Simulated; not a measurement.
Input of a run:

File input.yaml:

```yaml
crystal:
  lattice:
    - [0.1123161678, 2.4647495832, 2.51496543]
    - [2.332098063, 0.093169503, 2.53373667]
    - [2.3129274792, 2.4647256744, 0.11013733]
  atoms:
    - { symbol: B, position: [0.0160052, 0.98428124, 0.98121071] }
    - { symbol: As, position: [0.7339948, 0.76571876, 0.76878929] }
hamiltonian:
  xc: pbe
  pseudopotentials: { kind: paw }
kpoints:
  mp_grid: { grid: [10, 10, 10] }
scf:
  occupations: { method: fermi_dirac, width: 0.05 }
output:
  forces: true
  stress: true
  eigenvalues: true
```

Potentials or basis: built-in PAW.

Command:

```bash
$ dft run input.yaml --threads 2 --pin off --max-ram 5632MiB --backend cpu --events-out ev --progress --plain --runs-dir out
```

(1) Predict the largest force.

(2) Predict the pressure.

(3) Estimate the band gap on the k mesh.

## Answers

(1) 2.230 eV/Å.

(2) 4.5 GPa.

(3) none (metal or under the smearing width).

Caveat: forces of over 1 eV/Å show positions far from the minimum, so gaps and moduli don't describe the material at rest.

The PBE single point behind this (2 atoms in its input) took 13 s (wall time) on 2 threads of Intel Xeon at 2.7 GHz, with a peak memory of 0.52 GiB. The host was shared, so the time is rough. The program was a development build.
